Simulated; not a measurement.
**LaHO2: what a change of hamiltonian.xc, basis.ecutwfc does**

Computed with a plane-wave PAW code (scalar-relativistic, PAW set soft_2): PBE+U (O 7 eV), no spin polarisation, 420 eV cutoff, k-mesh 6×6×4. These are the settings of the reference run.

Cell:

```yaml
crystal:
  lattice:
    - [4.54597, 0.00000, -0.01117]
    - [0.00000, 4.01108, 0.00000]
    - [-1.98870, 0.00000, 6.20471]
  atoms:
    - { symbol: H, position: [0.02973, 0.25000, 0.93021] }
    - { symbol: H, position: [0.97027, 0.75000, 0.06979] }
    - { symbol: La, position: [0.33041, 0.75000, 0.69053] }
    - { symbol: La, position: [0.66959, 0.25000, 0.30947] }
    - { symbol: O, position: [0.24101, 0.25000, 0.46349] }
    - { symbol: O, position: [0.75899, 0.75000, 0.53651] }
    - { symbol: O, position: [0.24164, 0.25000, 0.93912] }
    - { symbol: O, position: [0.75836, 0.75000, 0.06088] }
```

The reference run of this cell is solved again as a single point with these keys changed:

| key | reference run | changed run |
| --- | --- | --- |
| hamiltonian.xc | pbe | r2scan |
| basis.ecutwfc | 420 | not typed |

Question: Does this change matter?

Answer: 

```
            quantity  reference run  changed run
      pressure (GPa)            0.0         -1.5
largest force (eV/Å)           0.01         0.38
gap on the mesh (eV)           5.11         5.63
```

The Hamiltonian isn't the same, so energies aren't compared. It took 10 iterations.

Caveats: a single point, atoms not relaxed again; semilocal functionals make gaps too small and can close them.

Cost: of two timed runs behind this (inputs of 8 atoms), the shorter needed 3.6 s of wall time and the longer 9.2 s, on 8 threads of Intel Xeon 6975P-C (Granite Rapids). Of these: PBE+U cell relaxation, 9.2 s. Launch command: `dft run input.yaml --threads 8 --pin off --max-ram 14336MiB --backend cpu --events-out ev --progress --plain --runs-dir out`. The hosts were shared, so the times are rough. The program was a development build.
